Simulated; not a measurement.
The following input was run with an electronic-structure code.

```yaml
crystal:
  lattice:
    - [1.646, 0.9503185431, 6.464]
    - [-1.646, 0.9503185431, 6.464]
    - [0.0, -1.9006370862, 6.464]
  atoms:
    - { symbol: Mo, position: [0.3333, 0.3333, 0.3333] }
    - { symbol: Se, position: [0.7496333333, 0.7496333333, 0.7496333333] }
    - { symbol: Se, position: [0.5833, 0.5833, 0.5833] }
basis:
  ecutwfc: 420
kpoints:
  mp_grid: { grid: [9, 9, 9] }
hamiltonian:
  xc: pbe
  dispersion: d3bj
scf:
  occupations: { method: gaussian, width: 0.02 }
output:
  forces: true
  stress: true
  eigenvalues: true
  write_density: true
  write_potential: true
  elf: true
  volumetric_format: npy
relax:
  adjacent_minimum: "off"
  f_tol: 0.01
  max_steps: 40
```

Run as
```bash
dft run input.yaml --threads 1 --pin off --max-ram 2560MiB --backend cpu --events-out ev --progress --plain --runs-dir out
```

Level of theory: DFT PBE+D3(BJ), scalar-relativistic, plane waves, PAW.

Abridged output (final results; tables in files aren't shown):

```
SCF converged after 3 iterations
Free energy (F): -15897.579489 eV
Harris-Foulkes:  -15897.579489 eV  (|F-HF|=1.35e-9)
Internal energy: -15897.579489 eV  (E = F + TS)
E sigma→0 (E₀):  -15897.579489 eV
Fermi energy:    12.871558 eV
--- Per-component energies (eV) ---
  E_band       = -815.412897
  E_kinetic    = 679.728576
  E_local      = -5890.364034  (includes V_loc(G=0)·N_el)
  E_nonlocal   = -1047.870212
  E_hartree    = 2788.254669
  E_xc         = -393.012955
  E_vxc        = -426.905409  (∫ρ·V_xc dr)
  E_paw        = -7024.159797  (= ΣΔE_a)
  E_vpaw       = 293.482627  (= ΣTr[D̂ρ^β])
  E_aug_tail   = -0.001126  (compensation charges beyond the density's cutoff)
  E_ewald      = -5008.751750
  E_disp       = -1.402860  (pairwise vdW)
  E_smearing   =  0.000000  (= −TS)
--- Forces (eV/Å), atoms counted from 1 ---
  atom   1  Mo     0.00000000     0.00000000    -0.00067674
  atom   2  Se     0.00000000     0.00000000     0.00022691
  atom   3  Se     0.00000000     0.00000000     0.00045246
--- Stress (GPa, compression-positive) ---
       -0.937489       0.000000       0.000000
        0.000000      -0.937489       0.000000
        0.000000       0.000000      -1.074605
  P = ⅓ Tr σ = -0.9832 GPa (-9.832 kbar)
--- Band table (eV; the first three rows and the last of 85) ---
  k-point 0: bands = ["-48.7884", "-35.3792", "-35.3792", "-35.3778", "-35.3778", "-35.3437", "-35.3437", "-35.3404", "-35.3404", "-35.3297", "-35.3251", "-22.9493", "-22.7574", "-22.7574", "-2.4240", "-1.0528", "5.9497", "9.9094", "9.9094", "10.8720", "10.8720", "11.2788", "11.6040", "14.8251", "14.8251", "15.2155", "15.2155", "17.6707"]
  k-point 1: bands = ["-48.7857", "-35.3792", "-35.3787", "-35.3778", "-35.3773", "-35.3438", "-35.3437", "-35.3406", "-35.3404", "-35.3294", "-35.3249", "-22.9425", "-22.7887", "-22.7645", "-2.2504", "-0.9733", "6.1683", "9.4850", "10.0817", "10.2138", "10.5977", "11.2899", "11.7944", "14.4398", "14.6049", "14.9546", "15.0795", "18.5387"]
  k-point 2: bands = ["-48.7787", "-35.3791", "-35.3777", "-35.3774", "-35.3760", "-35.3442", "-35.3439", "-35.3410", "-35.3406", "-35.3288", "-35.3242", "-22.9251", "-22.8673", "-22.7825", "-1.7705", "-0.7550", "6.6951", "8.5465", "9.1610", "10.0324", "10.5398", "11.1486", "11.2990", "13.6365", "14.5006", "14.9338", "15.4512", "19.3236"]
  k-point 84: bands = ["-48.7857", "-35.3792", "-35.3787", "-35.3778", "-35.3773", "-35.3438", "-35.3438", "-35.3405", "-35.3404", "-35.3293", "-35.3250", "-22.9425", "-22.7887", "-22.7645", "-1.9578", "-1.3951", "7.2955", "8.8176", "9.4536", "10.0566", "10.6372", "10.8682", "12.1180", "14.5107", "14.7259", "14.7892", "15.2216", "19.0074"]
--- Relaxed structure (5 steps of the walk, 5 accepted, 0 SCFs on fresh bases) ---
  F+E_penalty+E_count = -15897.57948913 eV   max|allowed force component| = 6.776e-4 eV/Å
  atoms:
    - { symbol: Mo, position: [0.33316136, 0.33316136, 0.33316136] }
    - { symbol: Se, position: [0.75271872, 0.75271872, 0.75271872] }
    - { symbol: Se, position: [0.58035323, 0.58035323, 0.58035323] }
```

The relaxation met its thresholds.

It took 70 s on 1 thread of Arm Neoverse V2 (shared host), peak memory 0.44 GiB.